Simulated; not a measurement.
The system is Zn.

```
CELL_PARAMETERS angstrom
2.67000 0.00000 0.00000
-1.33500 2.31229 0.00000
0.00000 0.00000 4.96600
ATOMIC_POSITIONS crystal
Zn 0.66667 0.33333 0.75000
Zn 0.33333 0.66667 0.25000
```

* Program: an electronic-structure code
* Task: relaxation of cell and atoms
* Functional: r2SCAN
* Potentials or basis: all-electron LAPW, scalar-relativistic
* Basis error allowed: 0.001 eV/atom
* k mesh: 11 × 11 × 6
* Occupations: fermi-dirac, width 0.05 eV
* Spin: no spin polarisation

At the start: volume 15.33 Å³/atom.

Task: Where does the relaxation end?

Result: Over 11 steps the energy falls by 27.1 meV/atom and the volume is 14.13 Å³/atom (-7.8 %); space group P6_3/mmc (No. 194, to 0.05 Å).

Step by step:
```tsv
step	energy change (eV)	largest force (eV/Å)	volume (Å³)
1	0.0000	0.0000	30.66
2	-0.0323	0.0000	29.01
3	-0.0378	0.0000	27.97
4	-0.0400	0.0000	28.36
5	-0.0404	0.0000	28.42
6	-0.0409	0.0000	28.40
7	-0.0451	0.0000	28.29
8	-0.0531	0.0000	28.01
9	-0.0535	0.0000	28.23
10	-0.0541	0.0000	28.26
11	-0.0542	0.0000	28.26
```

Final structure:
```yaml
crystal:
  lattice:
    - [2.70346, 0.00000, 0.00000]
    - [-1.35173, 2.34127, 0.00000]
    - [0.00000, 0.00000, 4.46416]
  atoms:
    - { symbol: Zn, position: [0.66667, 0.33333, 0.75000] }
    - { symbol: Zn, position: [0.33333, 0.66667, 0.25000] }
```

Timing: the r2SCAN cell relaxation behind this (2 atoms in its input) needed 1.9 min of wall time on one thread of Arm Neoverse V1, with a peak memory of 0.41 GiB. The command was `dft run input.yaml --threads 1 --pin off --max-ram 3072MiB --backend cpu --events-out ev --progress --plain --runs-dir out`. The host was shared with other jobs. The program was a development build.
